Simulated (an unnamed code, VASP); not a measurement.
# Two plane-wave programs on BaH

```
CELL_PARAMETERS angstrom
0.00000 2.90426 2.90426
2.90426 0.00000 2.90426
2.90426 2.90426 0.00000
ATOMIC_POSITIONS crystal
Ba 0.00000 0.00000 0.00000
H 0.50000 0.50000 0.50000
```

Alike in both runs: functional PBE; k mesh 12 × 12 × 12; occupations gaussian, width 0.1 eV; no spin polarisation.

The unnamed code relaxed the structure, and its values are those at the end. VASP's run is a single point on that final structure, the one shown.

|  | VASP | unnamed code |
| --- | --- | --- |
| version | VASP 6.6.1 | unnamed code |
| potentials or method | VASP PAW PBE potentials, release 64 (Ba_sv, H) | scalar-relativistic, plane waves, PAW |
| plane-wave cutoff (eV) | 520 | 420 |
| valence electrons in the cell | 11 | 11 |

The unnamed code gave:

- gap on the k mesh at the Fermi level (eV): none
- pressure (GPa): 0.0

Task: What did VASP give for the same quantities?

Result: gap on the k mesh at the Fermi level (eV): none; pressure (GPa): 0.4.

A gap of «none» marks a metal or a gap that the smearing closes.

The runs have no spin-orbit coupling, so splittings on Ba are missing.
